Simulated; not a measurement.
**Debugging a calculation of GeSbTe₃**

Intended: GeSbTe₃, PBEsol, plane waves and PAW. The input:

```yaml
crystal:
  lattice:
    - [1.1131132626, 0.6426562418, 5.2237509594]
    - [-1.1131132626, 0.6426562418, 5.2237509594]
    - [0.0, -1.2853124836, 5.2237509594]
  atoms:
    - { symbol: Ge, position: [0.597823, 0.597823, 0.597823] }
    - { symbol: Sb, position: [0.3977, 0.3977, 0.3977] }
    - { symbol: Te, position: [0.99836, 0.99836, 0.99836] }
    - { symbol: Te, position: [0.792575, 0.792575, 0.792575] }
    - { symbol: Te, position: [0.213543, 0.213543, 0.213543] }
basis:
  ecutwfc: 420
kpoints:
  mp_grid: { grid: [12, 12, 12] }
hamiltonian:
  xc: pbesol
scf:
  occupations: { method: gaussian, width: 0.1 }
  max_iter: 82
output:
  forces: true
  stress: true
  eigenvalues: true
```

Command:

```bash
dft run input.yaml --threads 1 --pin off --max-ram 2560MiB --backend cpu --events-out ev --progress --plain --runs-dir out
```

The program printed (HF is the Harris–Foulkes energy, dr2 the density residual in eV):

```text
Crystal: 5 atoms, lattice volume = 22.421 Å³
Basis set: ecut = 420 eV, 449 PW (Γ), FFT grids on a1−a3, a2−a3, a3, exchange–correlation on 30×30×72 points (8 copies of the dense FFT grid, shifted against one another)
Bands: 47, of which v1, the nominal top of the filled ones, is band 39 counted from 1 (38 counted from 0)
Symmetry: 6 space group operations
Space group: R3m (ITA 160), of the structure as read, at distance tolerance 2.8e-5 Å
k-points: 189 of 1728 (time reversal used)
PAW frozen core: Ge, regenerated for the run's functional, and the local potential with it (the file was generated under x = pbe(κ = 0.804, μ = 0.2195), c = pbe(β = 0.0667))
PAW frozen core: Sb, regenerated for the run's functional, and the local potential with it (the file was generated under x = pbe(κ = 0.804, μ = 0.2195), c = pbe(β = 0.0667))
PAW frozen core: Te, regenerated for the run's functional, and the local potential with it (the file was generated under x = pbe(κ = 0.804, μ = 0.2195), c = pbe(β = 0.0667))
Initial density: superposition of atomic densities, corrected by the library's trained network
SCF iter   1: HF=-31188.114635 eV  Δρ=1.84e0  dr2=6.04e2
SCF iter   2: HF=-31066.153090 eV  Δρ=1.03e0  dr2=2.93e2
SCF iter   3: HF=-30947.297596 eV  Δρ=2.96e-1  dr2=1.76e1
SCF iter   4: HF=-30943.890922 eV  Δρ=7.27e-2  dr2=1.04e0
   ...
SCF iter   9: HF=-30942.990878 eV  Δρ=1.21e-4  dr2=4.35e-6
SCF iter  10: HF=-30942.990878 eV  Δρ=2.21e-5  dr2=1.16e-7
SCF iter  11: F=-30942.990878 eV  HF=-30942.990878 eV  Δρ=8.42e-6  dr2=1.66e-8
SCF 1 converged in 11 iterations: F = -30942.990878 eV  dr2 = 1.66e-8
  Residual-converged pass: ⟨swp⟩=1.1  max |occ|·‖R‖ = 4.7e-6 eV (tolerance 6.7e-6 eV) dr2=1.66e-8  dr2_onsite=5.47e-9  max |Δocc| = 6.5e-7
SCF converged after 11 iterations
Free energy (F): -30942.990878 eV
E sigma→0 (E₀):  -30942.984881 eV
Entropy (-TS):   -0.011993 eV (-2.399 meV/atom)
Fermi energy:    79.931350 eV
--- Forces (eV/Å), atoms counted from 1 ---
  atom   1  Ge     0.00000000     0.00000000    35.13664496
  atom   2  Sb     0.00000000    -0.00000000    -8.55230424
  atom   3  Te     0.00000000    -0.00000000   -45.69834267
  atom   4  Te     0.00000000     0.00000000    86.35221526
  atom   5  Te     0.00000000    -0.00000000   -67.23822794
--- Stress (GPa, compression-positive) ---
     5406.719302       0.000000       0.000000
        0.000000    5406.719302       0.000000
        0.000000       0.000000    5703.439773
  P = ⅓ Tr σ = 5505.6261 GPa (55056.261 kbar)
```

Question: The run converged, but its numbers aren't those of the intended crystal and state. Why?

Answer: The fault is lattice vectors converted from bohr twice. Every length is 0.529 of its true value, so the cell is crushed to 15 % of its volume. The cure is the vectors in angstrom.

The change to the input (which also takes the iteration limit of the reference run):

```diff
 crystal:
   lattice:
-    - [1.1131132626, 0.6426562418, 5.2237509594]
-    - [-1.1131132626, 0.6426562418, 5.2237509594]
-    - [0.0, -1.2853124836, 5.2237509594]
+    - [2.1034800504, 1.2144447733, 9.8714625907]
+    - [-2.1034800504, 1.2144447733, 9.8714625907]
+    - [0.0, -2.4288895466, 9.8714625907]
 scf:
-  max_iter: 82
```

With the mended input the run converges and gives a pressure of -2.42 GPa, a largest force of 0.202 eV/Å, no gap. The faulty run's energy lay 84.69 eV per atom higher.

The mended run took 84 s on 1 thread of Oxide Virtual Turin-like Processor (Zen 5), on a shared host, peak memory 1.1 GiB.